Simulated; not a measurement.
Input and command of a calculation (plane waves; scalar-relativistic PAW potentials unless the input names others):

```yaml
crystal:
  lattice:
    - [0.0, -4.4031742003, 0.0]
    - [0.0, 0.0, -4.4031742003]
    - [4.4031742003, 0.0, 0.0]
  atoms:
    - { symbol: Al, position: [0.0111702343, 0.0111702343, -0.0111702343] }
    - { symbol: Al, position: [0.4888297657, 0.0111702343, 0.5111702343] }
    - { symbol: Al, position: [0.0111702343, 0.4888297657, 0.5111702343] }
    - { symbol: Al, position: [0.4888297657, 0.4888297657, -0.0111702343] }
    - { symbol: "N", position: [0.75, 0.75, 0.75] }
    - { symbol: "N", position: [0.25, 0.75, 0.25] }
    - { symbol: "N", position: [0.75, 0.25, 0.25] }
    - { symbol: "N", position: [0.25, 0.25, 0.75] }
    - { symbol: B, position: [0.75, 0.75, 0.25] }
  host:
    lattice:
      - [0.0, 2.2015871002, 2.2015871002]
      - [2.2015871002, 0.0, 2.2015871002]
      - [2.2015871002, 2.2015871002, 0.0]
    atoms:
      - { symbol: Al, position: [0.0, 0.0, 0.0] }
      - { symbol: "N", position: [0.75, 0.75, 0.75] }
total_charge: 1
basis:
  ecutwfc: 420
  xc_grid: 2
kpoints:
  mp_grid: { grid: [3, 3, 3], shift: [0.0, 0.0, 0.0] }
hamiltonian:
  xc: pbe
scf:
  occupations: { method: gaussian, width: 0.01 }
  max_iter: 50
output:
  forces: true
  eigenvalues: true
relax:
  adjacent_minimum: "off"
  f_tol: 1.0e-09
  max_steps: 30
```

```bash
dft run input.yaml --threads 4 --pin off --max-ram 10240MiB --backend cpu --events-out ev --progress --plain --runs-dir out
```

Abridged log:
```
Basis set: ecut = 420 eV, 1743 PW (Γ), exchange–correlation on 60×60×60 points (8 copies of the dense FFT grid, shifted against one another)
Bands: 26, of which v1, the nominal top of the filled ones, is band 17 counted from 1 (16 counted from 0)
Symmetry: 24 space group operations
k-points: 4 of 27 (time reversal used)
SCF iter   1: F=—  HF=-3855.951452 eV  |F-HF|=—  |Δ(HF+E_count)|=         —  Δρ=4.11e-2  dr2=1.76e0  ethr=1.77e-3  ⟨swp⟩=7.8  Hψ=599  notcnv=0
SCF iter   2: F=—  HF=-3855.562978 eV  |F-HF|=—  |Δ(HF+E_count)|=   3.88e-1  Δρ=1.60e-2  dr2=3.52e-1  ethr=1.77e-3  ⟨swp⟩=2.5  Hψ=213  notcnv=0  defer=13
SCF iter   3: F=—  HF=-3855.473940 eV  |F-HF|=—  |Δ(HF+E_count)|=   8.90e-2  Δρ=4.31e-3  dr2=2.56e-2  ethr=1.04e-3  ⟨swp⟩=2.0  Hψ=149  notcnv=0  defer=14
SCF iter   4: F=—  HF=-3855.466644 eV  |F-HF|=—  |Δ(HF+E_count)|=   7.30e-3  Δρ=4.68e-4  dr2=1.65e-4  ethr=7.54e-5  ⟨swp⟩=2.8  Hψ=202  notcnv=0  defer=14
SCF iter   5: F=—  HF=-3855.466641 eV  |F-HF|=—  |Δ(HF+E_count)|=   2.75e-6  Δρ=8.40e-5  dr2=6.19e-6  ethr=4.85e-7  ⟨swp⟩=2.0  Hψ=140  notcnv=0  defer=14
SCF iter   6: F=—  HF=-3855.466661 eV  |F-HF|=—  |Δ(HF+E_count)|=   2.02e-5  Δρ=2.62e-5  dr2=4.62e-7  ethr=1.82e-8  ⟨swp⟩=2.0  Hψ=132  notcnv=0  defer=14
SCF iter   7: F=-3855.466661 eV  HF=-3855.466661 eV  |F-HF|=7.41e-10  |Δ(HF+E_count)|=   1.05e-7  Δρ=3.12e-6  dr2=6.24e-9  ethr=2.94e-10  ⟨swp⟩=10.2  Hψ=490  notcnv=0
SCF 1 converged in 7 iterations: F = -3855.466661 eV  dr2 = 6.24e-9
relax step   1: F+E_penalty+E_count = -3855.46666127 eV  Δ(F+E_penalty+E_count) = +0.000e0 eV  max|allowed force component| = 5.813e-1 eV/Å  Δτ_max = 0.0000 Å  (7 SCF iters, dr2 threshold 1.00e-7 eV, accepted)
Initial density: handed on by an earlier stage of this run
Initial wavefunctions: those handed on with the density
SCF iter   1: F=—  HF=-3855.501768 eV  |F-HF|=—  |Δ(HF+E_count)|=         —  Δρ=2.67e-3  dr2=5.13e-3  ethr=1.39e-5  ⟨swp⟩=1.5  Hψ=330  notcnv=0  defer=14
   ...
SCF iter   7: F=—  HF=-3855.507224 eV  |F-HF|=—  |Δ(HF+E_count)|=  7.28e-12  Δρ=1.74e-7  dr2=1.74e-11  ethr=1.08e-13 (applied; sched 1.00e-12)  ⟨swp⟩=1.0  Hψ=90  notcnv=0
SCF iter   8: F=—  HF=-3855.507224 eV  |F-HF|=—  |Δ(HF+E_count)|=  1.82e-12  Δρ=1.06e-7  dr2=6.48e-12  ethr=5.11e-14 (applied; sched 1.00e-12)  ⟨swp⟩=1.0  Hψ=90  notcnv=0
SCF iter   9: F=—  HF=-3855.507224 eV  |F-HF|=—  |Δ(HF+E_count)|=  9.09e-13  Δρ=4.09e-8  dr2=9.37e-13  ethr=1.91e-14 (applied; sched 1.00e-12)  ⟨swp⟩=2.0  Hψ=151  notcnv=0
SCF iter  10: F=-3855.507224 eV  HF=-3855.507224 eV  |F-HF|=1.36e-12  |Δ(HF+E_count)|=  4.55e-13  Δρ=8.07e-10  dr2=4.52e-16  ethr=2.75e-15 (applied; sched 1.00e-12)  ⟨swp⟩=2.0  Hψ=141  notcnv=0
SCF iter  11: F=-3855.507224 eV  HF=-3855.507224 eV  |F-HF|=9.09e-13  |Δ(HF+E_count)|=  4.55e-13  Δρ=2.25e-10  dr2=4.88e-17  ethr=6.62e-18 (applied; sched 1.00e-12)  ⟨swp⟩=2.2  Hψ=150  notcnv=0  defer=14
SCF iter  12: F=-3855.507224 eV  HF=-3855.507224 eV  |F-HF|=4.55e-13  |Δ(HF+E_count)|=  1.82e-12  Δρ=5.19e-11  dr2=2.38e-18  ethr=6.62e-18 (applied; sched 1.00e-12)  ⟨swp⟩=1.0  Hψ=90  notcnv=0  defer=14
SCF iter  13: F=-3855.507224 eV  HF=-3855.507224 eV  |F-HF|=4.55e-13  |Δ(HF+E_count)|=    0.00e0  Δρ=1.17e-11  dr2=1.07e-19  ethr=6.62e-18 (applied; sched 1.00e-12)  ⟨swp⟩=1.0  Hψ=90  notcnv=0  defer=14
SCF iter  14: F=-3855.507224 eV  HF=-3855.507224 eV  |F-HF|=9.09e-13  |Δ(HF+E_count)|=  9.09e-13  Δρ=2.06e-12  dr2=3.96e-21  ethr=1.00e-12  ⟨swp⟩=1.0  Hψ=210  notcnv=0
SCF 7 converged in 14 iterations: F = -3855.507224 eV  dr2 = 3.96e-21
relax step   7: F+E_penalty+E_count = -3855.50722418 eV  Δ(F+E_penalty+E_count) = -4.547e-12 eV  max|allowed force component| = 2.545e-10 eV/Å  Δτ_max = 0.0000 Å  (14 SCF iters, accepted)
SCF converged after 14 iterations
Free energy (F): -3855.507224 eV
Harris-Foulkes:  -3855.507224 eV  (|F-HF|=9.09e-13)
Internal energy: -3855.507224 eV  (E = F + TS)
E sigma→0 (E₀):  -3855.507224 eV
Fermi energy:    9.977805 eV
--- Forces (eV/Å), atoms counted from 1 ---
  atom   1  Al     0.00000000     0.00000000     0.00000000
  atom   2  Al     0.00000000     0.00000000     0.00000000
  atom   3  Al     0.00000000     0.00000000     0.00000000
  atom   4  Al     0.00000000     0.00000000     0.00000000
  atom   5  N      0.00000000     0.00000000     0.00000000
  atom   6  N      0.00000000     0.00000000     0.00000000
  atom   7  N      0.00000000     0.00000000     0.00000000
  atom   8  N      0.00000000     0.00000000     0.00000000
  atom   9  B      0.00000000     0.00000000     0.00000000
--- Relaxed structure (7 steps of the walk, 7 accepted, 0 SCFs on fresh bases) ---
  F+E_penalty+E_count = -3855.50722418 eV   max|allowed force component| = 2.545e-10 eV/Å
  atoms:
    - { symbol: Al, position: [0.01380358, 0.01380358, -0.01380358] }
    - { symbol: Al, position: [0.48619641, 0.01380358, 0.51380358] }
    - { symbol: Al, position: [0.01380358, 0.48619641, 0.51380358] }
    - { symbol: Al, position: [0.48619641, 0.48619641, -0.01380358] }
    - { symbol: N, position: [0.74999999, 0.74999999, 0.74999999] }
    - { symbol: N, position: [0.25, 0.74999999, 0.25] }
    - { symbol: N, position: [0.74999999, 0.25, 0.25] }
    - { symbol: N, position: [0.25, 0.25, 0.74999999] }
    - { symbol: B, position: [0.74999999, 0.74999999, 0.25] }
```

One setting here is needlessly strict: a force tolerance far tighter than needed (relax.f_tol: 0.025 → 1e-09). It leaves the result as it was and can only cost iterations: the run converged in 65 SCF iterations over all its steps (reference: 24) with an energy at zero smearing within 0.01 meV/atom of the reference's, largest force 0.000 eV/Å, gap on the mesh 1.72 eV. A reference run from the same start on usual settings converged, and the end of its own relaxation has largest force 0.003 eV/Å, gap on the mesh 1.72 eV.

The run took 2.3 s on 4 threads of Intel(R) Xeon(R) 6975P-C (Granite Rapids) (shared host), peak memory 0.39 GiB.